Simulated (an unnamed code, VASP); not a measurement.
# Si3N4 (P6_3/m): VASP beside the unnamed code, part 3 of 3

Aim: how closely do two programs agree when they are given the same cell, functional and k mesh? Of the first pair: The cell is taken from a series of runs on this material, whose earlier steps may have relaxed, scaled, displaced or heated it; both programs get it as it stands.

VASP 6.6.1 and the unnamed code.

So far. Step 5 (VASP: single point, PBE, pair 2): The run ends at a pressure of -0.18 GPa, with forces up to 0.028 eV/Å.

## 8. The unnamed code: relaxation, PBE

Level of this step: the unnamed code beside VASP: Kohn-Sham DFT, plane waves, PBE (unnamed code).

The two programs are compared at the cell with which this relaxation starts, whose forces are those of its first step.

The structure compared here is the start of the unnamed-code relaxation; VASP solves that cell, so the two are compared at the walk's first step.

Input file input.yaml:

```yaml
crystal:
  lattice:
    - [7.6639217114, 0.0, 0.0]
    - [-3.8319608557, 6.6371508947, 0.0]
    - [0.0, 0.0, 8.7788177005]
  atoms:
    - { symbol: Si, position: [0.2310829752, 0.8249730172, 0.25] }
    - { symbol: Si, position: [0.406109958, 0.2310829752, 0.0833333333] }
    - { symbol: Si, position: [0.8249730172, 0.593890042, 0.0833333333] }
    - { symbol: Si, position: [0.1750269828, 0.406109958, 0.25] }
    - { symbol: Si, position: [0.593890042, 0.7689170248, 0.25] }
    - { symbol: Si, position: [0.7689170248, 0.1750269828, 0.0833333333] }
    - { symbol: "N", position: [0.3333333333, 0.6666666667, 0.25] }
    - { symbol: "N", position: [0.6666666667, 0.3333333333, 0.0833333333] }
    - { symbol: "N", position: [0.9691646987, 0.6699923009, 0.25] }
    - { symbol: "N", position: [0.2991723978, 0.9691646987, 0.0833333333] }
    - { symbol: "N", position: [0.6699923009, 0.7008276022, 0.0833333333] }
    - { symbol: "N", position: [0.3300076991, 0.2991723978, 0.25] }
    - { symbol: "N", position: [0.0308353013, 0.3300076991, 0.0833333333] }
    - { symbol: "N", position: [0.7008276022, 0.0308353013, 0.25] }
    - { symbol: Si, position: [0.2310829752, 0.8249730172, 0.5833333333] }
    - { symbol: Si, position: [0.406109958, 0.2310829752, 0.4166666667] }
    - { symbol: Si, position: [0.8249730172, 0.593890042, 0.4166666667] }
    - { symbol: Si, position: [0.1750269828, 0.406109958, 0.5833333333] }
    - { symbol: Si, position: [0.593890042, 0.7689170248, 0.5833333333] }
    - { symbol: Si, position: [0.7689170248, 0.1750269828, 0.4166666667] }
    - { symbol: "N", position: [0.3333333333, 0.6666666667, 0.5833333333] }
    - { symbol: "N", position: [0.6666666667, 0.3333333333, 0.4166666667] }
    - { symbol: "N", position: [0.9691646987, 0.6699923009, 0.5833333333] }
    - { symbol: "N", position: [0.2991723978, 0.9691646987, 0.4166666667] }
    - { symbol: "N", position: [0.6699923009, 0.7008276022, 0.4166666667] }
    - { symbol: "N", position: [0.3300076991, 0.2991723978, 0.5833333333] }
    - { symbol: "N", position: [0.0308353013, 0.3300076991, 0.4166666667] }
    - { symbol: "N", position: [0.7008276022, 0.0308353013, 0.5833333333] }
    - { symbol: Si, position: [0.2310829752, 0.8249730172, 0.9166666667] }
    - { symbol: Si, position: [0.406109958, 0.2310829752, 0.75] }
    - { symbol: Si, position: [0.8249730172, 0.593890042, 0.75] }
    - { symbol: Si, position: [0.1750269828, 0.406109958, 0.9166666667] }
    - { symbol: Si, position: [0.593890042, 0.7689170248, 0.9166666667] }
    - { symbol: Si, position: [0.7689170248, 0.1750269828, 0.75] }
    - { symbol: "N", position: [0.3333333333, 0.6666666667, 0.9166666667] }
    - { symbol: "N", position: [0.6666666667, 0.3333333333, 0.75] }
    - { symbol: "N", position: [0.9691646987, 0.6699923009, 0.9166666667] }
    - { symbol: "N", position: [0.2991723978, 0.9691646987, 0.75] }
    - { symbol: "N", position: [0.6699923009, 0.7008276022, 0.75] }
    - { symbol: "N", position: [0.3300076991, 0.2991723978, 0.9166666667] }
    - { symbol: "N", position: [0.0308353013, 0.3300076991, 0.75] }
    - { symbol: "N", position: [0.7008276022, 0.0308353013, 0.9166666667] }
basis:
  ecutwfc: 420
  xc_grid: 2
hamiltonian:
  xc: pbe
kpoints:
  mp_grid: { grid: [1, 1, 1] }
scf:
  occupations: { method: fermi_dirac, width: 0.01 }
  max_iter: 100
  lower_state_search: "off"
output:
  forces: true
relax:
  f_tol: 0.015
  max_steps: 120
  random_displacement: { amplitude: 0.06, seed: 6198 }
checkpoint:
  write: "../pristine.rattled.run"
  compress: false
  write_wavefunctions: false
  write_every: 100000
```

Run with:

```console
dft run input.yaml --threads 4 --pin off --max-ram 9420MiB --backend cpu --events-out ev --progress --plain --runs-dir out
```

Numbers of over 12 decimals in the logs are rounded to 6 here.

Output:

```text
[...]
Crystal: 42 atoms, lattice volume = 446.549 Å³
Basis set: ecut = 420 eV, 8723 PW (Γ), exchange–correlation on 108×108×120 points (8 copies of the dense FFT grid, shifted against one another)
Bands: 138, of which v1, the nominal top of the filled ones, is band 96 counted from 1 (95 counted from 0)
Symmetry: 1 space group operations
k-points: 1
[...]
- { symbol: Si, position: [0.821814, 0.593979, 0.750287] }
    - { symbol: Si, position: [0.176084, 0.404876, 0.916955] }
    - { symbol: Si, position: [0.593520, 0.771129, 0.916954] }
    - { symbol: Si, position: [0.770641, 0.176570, 0.750286] }
[...]
- { symbol: N, position: [0.668815, 0.702791, 0.750288] }
    - { symbol: N, position: [0.329115, 0.296099, 0.916953] }
    - { symbol: N, position: [0.032451, 0.329595, 0.750288] }
    - { symbol: N, position: [0.702279, 0.032936, 0.916953] }
[key lines of the parts left out:]
SCF converged after 6 iterations
Free energy (F): -20703.883982 eV
Fermi energy:    10.097650 eV
```

Run time: 6.2 s. Hardware: 4 threads of Arm Neoverse V1, shared host; peak memory 0.51 GiB.

## 9. VASP: single point, PBE, start cell, pair 3

The same cell, functional, mesh and smearing now go to VASP, with its own data sets.

Input file INCAR:

```
SYSTEM = Si3N4
PREC = Accurate
ENCUT = 520
EDIFF = 1E-06
NELM = 120
ISMEAR = -1
SIGMA = 0.01
LREAL = Auto
ALGO = Normal
GGA = PE
NBANDS = 128
LORBIT = 11
LWAVE = .FALSE.
LCHARG = .FALSE.
ISIF = 2
LASPH = .TRUE.
GGA_COMPAT = .FALSE.
EFERMI = MIDGAP
NCORE = 2
```

Input file POSCAR:

```
Si3N4
1.0
    7.6639217114      0.0000000000      0.0000000000
   -3.8319608557      6.6371508947      0.0000000000
    0.0000000000      0.0000000000      8.7788177005
Si N
18 24
Direct
    0.2232338183      0.8174054027      0.2511752807
    0.4144465601      0.2322708982      0.0837985279
    0.8226485563      0.5858262170      0.0806272580
    0.1672053483      0.3999815647      0.2471723499
    0.6009277454      0.7741585330      0.2459825541
    0.7626959519      0.1716343380      0.0783804862
    0.2248131351      0.8274675515      0.5836324634
    0.4111872731      0.2271443009      0.4167053155
    0.8287608717      0.5963929497      0.4104837488
    0.1775689000      0.4148445687      0.5840845744
    0.5948070905      0.7659420557      0.5894363201
    0.7736301293      0.1826176652      0.4202909920
    0.2252990948      0.8277019895      0.9147930022
    0.4037715603      0.2297827824      0.7566010853
    0.8196171812      0.5874707479      0.7544324562
    0.1668038730      0.3996321678      0.9186144735
    0.5856949204      0.7617922329      0.9155094996
    0.7624892256      0.1737412661      0.7454985652
    0.3378656090      0.6751868492      0.2477282334
    0.6588221986      0.3289599761      0.0799594005
    0.9647315498      0.6743706857      0.2515270365
    0.2943039736      0.9720847247      0.0866973237
    0.6649094342      0.7040136761      0.0806982243
    0.3273425319      0.2946461563      0.2559057582
    0.0239403524      0.3234811192      0.0868422179
    0.6948284235      0.0336231620      0.2507827449
    0.3304111893      0.6628518878      0.5894659368
    0.6683910152      0.3371695228      0.4104802176
    0.9701045871      0.6769614058      0.5870770047
    0.3031224109      0.9681798865      0.4110883861
    0.6630423331      0.6923853432      0.4161202709
    0.3299197178      0.2923688237      0.5867807233
    0.0293502286      0.3299185200      0.4233842331
    0.7027117603      0.0264224820      0.5785553560
    0.3415224505      0.6680708440      0.9183587443
    0.6735600473      0.3318315396      0.7509418950
    0.9632974746      0.6661144323      0.9115328821
    0.3013791362      0.9709559271      0.7566006297
    0.6783935853      0.7033279903      0.7520406762
    0.3381702743      0.3063965295      0.9156179424
    0.0255024949      0.3210202742      0.7499218260
    0.7046033398      0.0398362195      0.9167213940
```

Input file KPOINTS:

```
Automatic mesh
0
Gamma
1 1 1
0 0 0
```

PAW data sets: Si and N (PBE family, release 64).

Run with:

```console
mpirun -np 8 vasp_gam
```

Output:

```text
[... set-up lines as in an earlier step ...]
 entering main loop
       N       E                     dE             d eps       ncg     rms          rms(c)
DAV:   1     0.169536448234E+04    0.16954E+04   -0.10676E+05   256   0.148E+03
DAV:   2    -0.187251225668E+03   -0.18826E+04   -0.17648E+04   376   0.347E+02
DAV:   3    -0.385090103272E+03   -0.19784E+03   -0.19559E+03   312   0.116E+02
DAV:   4    -0.390658504460E+03   -0.55684E+01   -0.55525E+01   320   0.210E+01
[...]
DAV:  15    -0.339884257072E+03   -0.11462E-04   -0.11391E-05   296   0.977E-03    0.384E-03
DAV:  16    -0.339884258734E+03   -0.16621E-05   -0.12567E-06   216   0.342E-03    0.211E-03
DAV:  17    -0.339884258936E+03   -0.20233E-06   -0.42839E-07   200   0.214E-03
   1 F= -.33988426E+03 E0= -.33988426E+03  d E =0.000000E+00
```

Hardware: 8 MPI ranks of Intel Xeon 6975P-C (Granite Rapids), shared host.

Parts of OUTCAR (step 9):

```text
  Total        0.5394069     -2.4385920      9.2757726      5.6554235     -0.3258367      0.8785330
  in kB        1.9353445     -8.7494540     33.2806572     20.2911626     -1.1690735      3.1520991
  external PRESSURE =       8.8221826 kB  Pullay stress =       0.0000000 kB

 POSITION                                       TOTAL-FORCE (eV/Angst)
 -----------------------------------------------------------------------------------
     -1.42142      5.42524      2.20502         0.962256      1.640602     -0.750475
      2.28623      1.54162      0.73565        -3.916302     -0.837997      0.810761
      4.05985      3.88822      0.70781        -1.416963      1.511314      0.200678
     -0.25126      2.65474      2.16988         1.811689      1.237028      2.017793
      1.63892      5.13821      2.15944        -1.176088     -0.056524      1.587988
      5.18755      1.13916      0.68809         0.185226     -0.260825      1.883685
     -1.44787      5.49203      5.12360         1.381605      0.296688      0.032590
      2.28090      1.50759      3.65818        -1.684192      0.568125      0.558505
      4.06620      3.95835      3.60356        -1.763375     -0.076379      2.909348
     -0.22879      2.75339      5.12757         1.022292     -2.707095      0.807030
      1.62349      5.08367      5.17455        -0.079311     -0.235944     -1.955185
      5.22926      1.21206      3.68966        -0.406037     -1.559838     -1.256882
     -1.44505      5.49358      8.03080         1.311683     -0.689637      1.764114
      2.21395      1.52510      6.64206         0.586083      0.378527     -1.776706
[...]
-----------------------------------------------------------------------------------
    total drift:                                0.002686     -0.006396      0.000587

  FREE ENERGIE OF THE ION-ELECTRON SYSTEM (eV)
  ---------------------------------------------------
  free  energy   TOTEN  =      -339.8842589361 eV

  energy  without entropy=     -339.8842589361  energy(sigma->0) =     -339.88425894

[... 2 parts as in an earlier step ...]

[... 1 further part left out ...]
[key lines of the parts left out:]
E-fermi :   8.5820
```

The run ends at a pressure of 0.88 GPa, with forces up to 4.4 eV/Å.

## 10. Comparison

Forces on 9 of the 42 atoms, those with the largest forces and the largest differences (eV/Å; atoms numbered as in POSCAR):

| atom | unnamed code x, y, z | VASP x, y, z |
| --- | --- | --- |
| Si2 | -3.911, -0.837, 0.811 | -3.916, -0.838, 0.811 |
| Si4 | 1.811, 1.242, 2.018 | 1.812, 1.237, 2.018 |
| Si6 | 0.182, -0.281, 1.875 | 0.185, -0.261, 1.884 |
| Si9 | -1.762, -0.077, 2.907 | -1.763, -0.076, 2.909 |
| Si10 | 1.024, -2.692, 0.809 | 1.022, -2.707, 0.807 |
| Si17 | 1.935, 2.299, 0.014 | 1.950, 2.308, 0.013 |
| N20 | 2.629, 1.417, 0.112 | 2.639, 1.412, 0.114 |
| N35 | -4.171, -1.311, -0.182 | -4.184, -1.314, -0.183 |
| N42 | -0.059, -2.374, -1.365 | -0.061, -2.386, -1.377 |

The forces differ by 5.9 meV/Å r.m.s., which is 0.5 % of the r.m.s. force of 1.281 eV/Å (both taken over all components).

## 11. Results

- difference in gap on the k mesh (single point, PBE, pair 1): -0.0015 eV
- difference in gap on the k mesh (single point, PBE, pair 2): 0.0041 eV
- r.m.s. force difference (single point, PBE, start cell, pair 3): 0.46 % of the r.m.s. force

In words: The r.m.s. force difference is 0.46 % of the r.m.s. force (single point, PBE, start cell, pair 3), within the 3 % picked in this series as the mark of a large difference. 3 further pairs of this series are not shown here. Such differences can come from data sets, numerical settings and the points named under the comparisons, not from the functional's error against experiment.

[Lines on the potential files, build, host, timing and source positions are cut from VASP's logs without a mark.]

[Logs are printed without paths, hosts, clocks, repeated set-up lines and the standing remarks that a program may print on its own settings, such as how far it seeks lower states.]

[Hosts, paths, dates, database ids (printed as entryN), source tags and the programs' standing remarks are cut or masked in the printed files.]

[VASP runs that did not converge can be left out without a line of their own.]
